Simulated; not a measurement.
What does this script print? It uses the program's Python interface.

The script, `paw_lapw_mopdrurh.py`:
```python
'''Checking the PAW result for MoPdRuRh with LAPW.'''

import logging
import sys

import dft as az
import numpy as np

logging.basicConfig(stream=sys.stdout, format='%(levelname)s:%(name)s:%(message)s')
logger = logging.getLogger('dft_job')
logger.setLevel(logging.INFO)


def count_gap(report):
    # lowest empty less highest filled band, counting bands; zero where they overlap
    return max(report.get('gap_by_band_count_ev') or 0.0, 0.0)


def main() -> None:
    lattice = az.Lattice.of(
        (2.77935, 0.0, 0.0),
        (-1.38968, 2.40699, 0.0),
        (0.0, 0.0, 8.91732),
    )
    sites = [
        ('Mo', (0.0, 0.0, 0.62303)),
        ('Ru', (1 / 3, 2 / 3, 0.3839)),
        ('Pd', (0.0, 0.0, 0.12743)),
        ('Rh', (1 / 3, 2 / 3, 0.86564)),
    ]
    structure = az.Crystal(lattice=lattice)
    for symbol, position in sites:
        structure = structure.atom(symbol, position)

    calculation = structure.calculation()
    calculation = calculation.functional('pbesol').scf(tolerance=1e-10)
    calculation = calculation.kpoints(10, 10, 3)
    calculation = calculation.occupations(az.OccupationsMethod.FERMI_DIRAC)
    calculation = calculation.stress()
    calculation = calculation.forces()
    calculation = calculation.band_table()
    variants = {
        'PAW': calculation.pseudopotentials('paw'),
        'LAPW': calculation.pseudopotentials('all_electron', lapw=True),
    }
    # totals differ by the cores that each treatment holds, so compare what does not depend on them
    rows = []
    for label, variant in variants.items():
        rep = variant.run(threads=1, pin='off').report
        levels = np.array(rep['eigenvalues_ev'][0]) - rep['fermi_energy_ev']
        print(label, 'levels at the first k-point near E_F:', np.round(levels[np.abs(levels) < 5], 3))
        rows.append((label, rep['n_electrons'], np.trace(rep['stress_gpa']) / 3, float(np.abs(rep['forces_ev_ang']).max()), count_gap(rep)))
    lines = [','.join(['treatment', 'electrons in bands', 'P GPa', 'max force component eV/A', 'gap by band count eV'])] + [','.join(f'{v:.4f}' if isinstance(v, float) else str(v) for v in row) for row in rows]
    print('\n'.join(lines))
    with open('paw_lapw.csv', 'w') as handle:
        handle.write('\n'.join(lines) + '\n')


if __name__ == '__main__':
    main()
```

```console
$ python paw_lapw_mopdrurh.py
DeckWarning: basis.ecutwfc = 420 eV, auto-derived from the records' recommended cutoffs: set by Mo (normal level)
PAW levels at the first k-point near E_F: [-2.976 -2.789 -2.789 -2.506 -2.506 -2.461 -2.022 -2.022 -1.484 -1.484
 -1.218 -1.171 -1.171 -0.226 -0.226  0.887  0.887  1.348  2.821]
LAPW levels at the first k-point near E_F: [-2.977 -2.791 -2.791 -2.505 -2.505 -2.462 -2.022 -2.022 -1.484 -1.484
 -1.218 -1.17  -1.17  -0.225 -0.225  0.888  0.888  1.346  2.823  2.823]
treatment,electrons in bands,P GPa,max force component eV/A,gap by band count eV
PAW,65.0000,-12.0012,0.2351,0.0000
LAPW,119.0000,-12.0103,0.2326,0.0000
```
(Warnings from the package without file and line.)

PAW gives -12.001 GPa and LAPW -12.010 GPa, 0.009 GPa apart. They took 9.3 and 296.2 s of processor time.

Reading the output:
- Absolute energies stand on the zero of these potentials, so only differences at equal settings mean something. A total without «per atom» is that of the whole cell that was run.
- The computed bands are complete only to about 2.8 eV above the Fermi level.
- For a metal this k-point mesh is coarse: on a finer one energies can move by several to tens of meV an atom and pressures by half a GPa or more, differences at one mesh by less.
- A gap by band count of zero or less means overlapping bands, a metal, and at an odd count of electrons it is no gap at all.
- At these settings the cell as given stands under about -12 GPa, so it isn't at this functional's equilibrium volume.
- This cell is a computed structure, which may not be the phase found in nature.
- Levels are Kohn-Sham eigenvalues on this mesh, without spin-orbit coupling.
- Pressure is positive in compression; the treatments may keep other shells as core, so totals and counts of electrons can differ.
- Hardware and time: 5.1 min on 1 thread of Arm Neoverse V2 (shared host), peak memory 0.88 GiB.
